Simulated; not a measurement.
Cu2O with Cs replacing Cu: Gradients around a point defect

Defect: Cs replacing Cu, neutral cell, 48 atoms; a supercell of Cu2O (cuprite type, Pn-3m) built from an entry of the Crystallography Open Database (COD), with the ions relaxed around the defect (PBE).

Space group R-3m:H (No. 166); a = 12.0491, c = 14.7571 Å, γ = 120.00°.

| site | Wyckoff | site symmetry | x | y | z |
| --- | --- | --- | --- | --- | --- |
| Cs | 3a | -3m | 0.0000 | 0.0000 | 0.0000 |
| Cu2 | 9d | .2/m | 0.8333 | 0.6667 | 0.1667 |
| Cu4 | 9e | .2/m | 0.6667 | 0.8333 | 0.3333 |
| Cu8 | 3b | -3m | 0.0000 | 0.0000 | 0.5000 |
| Cu9 | 18h | .m | 0.8313 | 0.9156 | 0.1962 |
| Cu10 | 18f | .2 | 0.6667 | 0.6050 | 0.3333 |
| Cu13 | 18h | .m | 0.1705 | 0.0853 | 0.3402 |
| Cu14 | 18g | .2 | 0.0000 | 0.7501 | 0.5000 |
| O33 | 6c | 3m | 0.0000 | 0.0000 | 0.8242 |
| O34 | 18h | .m | 0.8346 | 0.6691 | 0.0411 |
| O36 | 18h | .m | 0.6591 | 0.8296 | 0.2091 |
| O40 | 6c | 3m | 0.0000 | 0.0000 | 0.3777 |

One atom of each set is listed; the run and its k-mesh use a cell of 48 atoms with edges of 8.52, 8.52, 8.52 Å.

Level of theory: DFT, PBE, plane waves and PAW, scalar-relativistic, 420 eV cutoff, Γ-centred 2×2×2 k-points, Fermi–Dirac smearing 0.01 eV.

C_Q = eQV_zz/h, which is 24.18 MHz for Q = 1 b and V_zz = 10²¹ V/m²; η = (V_xx − V_yy)/V_zz.

Moments used: Q(133Cs) = -3.430 mb; Q(17O) = -25.58 mb; Q(63Cu) = -220.0 mb.

The last gradient column comes from a run on the pure host: its own cell of 6 atoms at the same lattice, PBE, 8×8×8 k-points, ions relaxed with PBE. Small differences can come from the two k-meshes. Its pressure is 3 GPa.

Task: What gradients do the nuclei at and around the defect feel?

Result: The run is not spin-polarised.

```json
{"site": "Cs", "atoms alike": "1", "distance (Å)": "0.00", "to the next image (Å)": "8.52", "V_zz (10²¹ V/m²)": "-31.8", "η": "0.00", "C_Q (MHz)": "2.64", "V_zz (η) in the pure host": "Cu -5.30 (0.00)"}
{"site": "O33", "atoms alike": "2", "distance (Å)": "2.59", "to the next image (Å)": "7.33", "V_zz (10²¹ V/m²)": "-9.00", "η": "0.00", "C_Q (MHz)": "5.57", "V_zz (η) in the pure host": "0.00"}
{"site": "Cu10", "atoms alike": "6", "distance (Å)": "3.27", "to the next image (Å)": "6.62", "V_zz (10²¹ V/m²)": "-5.54", "η": "0.24", "C_Q (MHz)": "29.5", "V_zz (η) in the pure host": "-5.30 (0.00)"}
{"site": "Cu9", "atoms alike": "6", "distance (Å)": "3.39", "to the next image (Å)": "6.58", "V_zz (10²¹ V/m²)": "-7.00", "η": "0.17", "C_Q (MHz)": "37.2", "V_zz (η) in the pure host": "-5.30 (0.00)"}
{"site": "O34", "atoms alike": "6", "distance (Å)": "3.51", "to the next image (Å)": "5.56", "V_zz (10²¹ V/m²)": "-2.97", "η": "0.32", "C_Q (MHz)": "1.84", "V_zz (η) in the pure host": "0.00"}
{"site": "Cu2", "atoms alike": "3", "distance (Å)": "4.26", "to the next image (Å)": "4.26", "V_zz (10²¹ V/m²)": "-5.37", "η": "0.28", "C_Q (MHz)": "28.6", "V_zz (η) in the pure host": "-5.30 (0.00)"}
{"site": "O36", "atoms alike": "6", "distance (Å)": "4.71", "to the next image (Å)": "6.30", "V_zz (10²¹ V/m²)": "-1.65", "η": "0.48", "C_Q (MHz)": "1.02", "V_zz (η) in the pure host": "0.00"}
{"site": "Cu13", "atoms alike": "6", "distance (Å)": "5.18", "to the next image (Å)": "5.33", "V_zz (10²¹ V/m²)": "-5.36", "η": "0.41", "C_Q (MHz)": "28.5", "V_zz (η) in the pure host": "-5.30 (0.00)"}
{"site": "Cu14", "atoms alike": "6", "distance (Å)": "5.22", "to the next image (Å)": "5.22", "V_zz (10²¹ V/m²)": "-6.26", "η": "0.06", "C_Q (MHz)": "33.3", "V_zz (η) in the pure host": "-5.30 (0.00)"}
{"site": "O40", "atoms alike": "2", "distance (Å)": "5.57", "to the next image (Å)": "6.99", "V_zz (10²¹ V/m²)": "-1.53", "η": "0.00", "C_Q (MHz)": "0.944", "V_zz (η) in the pure host": "0.00"}
{"site": "Cu8", "atoms alike": "1", "distance (Å)": "7.38", "to the next image (Å)": "7.38", "V_zz (10²¹ V/m²)": "-6.56", "η": "0.00", "C_Q (MHz)": "34.9", "V_zz (η) in the pure host": "-5.30 (0.00)"}
```

The nearest sites are listed, then the nearest (where missing) and the farthest of each element: 11 of 12 sites, with |V_zz| up to 5.14 on the others.

Against the pure host, among the host's own atoms, the gradient tensor moves most on O33 at 2.59 Å, by 9.00 along its most changed direction (V_zz from 0.00 to -9.00); on Cu8, the farthest listed (7.38 Å), it moves by 1.26.

Away from the defect V_zz changes steadily on O from -9.00 at 2.59 Å to -1.53 at 5.57 Å.

The impurity has 2 O at 2.59 Å, angle 180°.

The defect repeats with the cell of 48 atoms, so it feels its images. Cu2, Cu13, Cu14 and Cu8 lie about as near to a second image as to the first, so V_zz and η there (zeros too) aren't those beside a lone defect. The relaxation keeps the site symmetry -3m of the start, so the impurity can't leave its site, and an angle of 180° at it is imposed, not found; a start off the site could end lower. Semilocal functionals underestimate gradients at Cu(I) with two or three neighbours, in Cu₂O by a fifth to nearly a half. Without spin–orbit coupling (the program notes it for Cs) the gradients can shift by some per cent, and by up to a factor of two as the program warns. The cell keeps the host's lattice, and with the defect in it the PBE pressure is 8 GPa.

Time and hardware: of two timed runs behind this (inputs of 6 to 48 atoms), the shorter took 25 s of wall time and the longer 5.2 min, on 1 to 4 threads of Arm Neoverse N1 or Arm Neoverse V2. Launch command of the longer: `dft run input.yaml --threads 4 --pin off --max-ram 8192MiB --backend cpu --events-out ev --progress --plain --runs-dir out`. The machines were shared with other jobs. The program was a development build.
